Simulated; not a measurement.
Space group Pm-3m (No. 221). a = 6.057 Å, b = 6.057 Å, c = 6.057 Å, α = 90.00°, β = 90.00°, γ = 90.00°
```csv
atom,site,symmetry,x,y,z
Rb,3c,4/mm.m,0.0000,0.5000,0.5000
Ag,1a,m-3m,0.0000,0.0000,0.0000
```

Equation of state of this Rb3Ag structure (not necessarily the ground state), with shape and atoms relaxed at each volume where symmetry leaves them free. It has no gap at any of these volumes. Method: DFT r2SCAN, scalar-relativistic, plane waves, PAW.

Plane waves to 500 eV, a k mesh through Γ of 8×8×8 on the computed 4-atom cell and Gaussian smearing (0.10 eV); no spin polarisation.

```tsv
V (Å³/atom)	E − E(largest V) (meV/atom)	P (GPa)
52.227	0.85	0.33
53.893	-1.68	0.16
55.560	-2.51	0.01
57.227	-1.89	-0.12
58.894	0.00	-0.24
```

Q: Fit a third-order Birch–Murnaghan equation to E(V).

A: V0 = 55.64 Å³/atom, B0 = 5 GPa, B0' = 4.0.

Wall-clock times with 4 atoms in the input, where recorded: r2SCAN single point (4 runs), 32 to 39 s each; r2SCAN cell relaxation, 2.4 min. They ran on one thread (processor not recorded). This isn't a like-for-like benchmark. The program was a development build.
